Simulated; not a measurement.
**Structure relaxation of CaCd2**

Computed with an electronic-structure code, DFT PBE, scalar-relativistic, plane waves, PAW. Cutoff 420 eV, Γ-centred k mesh, Gaussian smearing, no spin polarisation in the final step.

The start is a database structure of CaCd2, space group Imma (No. 74).

```
Ca Cd
1.0
    -2.46893    3.78884    4.19787
     2.46893   -3.78884    4.19787
     2.46893    3.78884   -4.19787
Ca Cd
2 4
Direct
  0.79145 0.54145 0.25000
  0.20855 0.45855 0.75000
  0.61668 0.16455 0.45212
  0.38332 0.83545 0.54788
  0.78757 0.83545 0.95212
  0.21243 0.16455 0.04788
```

Steps on the 10×10×10 mesh (6 atoms). 4 of 7 steps are shown, and the free energy counts from the last. Trial steps that were taken back and renewals of the plane-wave basis can be among the rows.

```
step  ΔF (meV/atom) V (Å³/atom) P (GPa) largest force component (eV/Å)
   1            3.4        26.18     1.08                           0.029
   2            0.8        26.88    -0.05                           0.019
   4            0.3        26.80    -0.02                           0.008
   7            0.0        26.70     0.00                           0.002
```

A final relaxation ran on a 10×10×10 mesh. The relaxed crystal, Imma (No. 74):

```cif
data_structure
_symmetry_space_group_name_H-M 'Imma'
_symmetry_Int_Tables_number 74
_cell_length_a 5.0038
_cell_length_b 7.4345
_cell_length_c 8.6124
_cell_angle_alpha 90.000
_cell_angle_beta 90.000
_cell_angle_gamma 90.000
_cell_volume 320.39
loop_
_atom_site_label
_atom_site_type_symbol
_atom_site_symmetry_multiplicity
_atom_site_Wyckoff_symbol
_atom_site_fract_x
_atom_site_fract_y
_atom_site_fract_z
_atom_site_occupancy
Ca1 Ca 4 e 0.00000 0.25000 0.53150 1
Cd1 Cd 8 h 0.50000 0.96352 0.66531 1
```

For CaCd2, the volume per atom is 26.70 Å³, the density is 5.49 g/cm³ and the energy over the elements is -0.35 eV/atom. The gap on the 10×10×10 mesh is 0 eV (a metal).

Formation energies are uncorrected and refer to the elements' standard structures at the same level.

The final run used a 10×10×10 mesh on its 6-atom cell and 0.10 eV smearing. For metals, differences of a few meV/atom aren't resolved.

Symmetry constrained the relaxation, so the result can be a saddle point.

Cost: 2 runs of about 7.8 core-minutes in all, on Arm Neoverse V2 (shared hosts).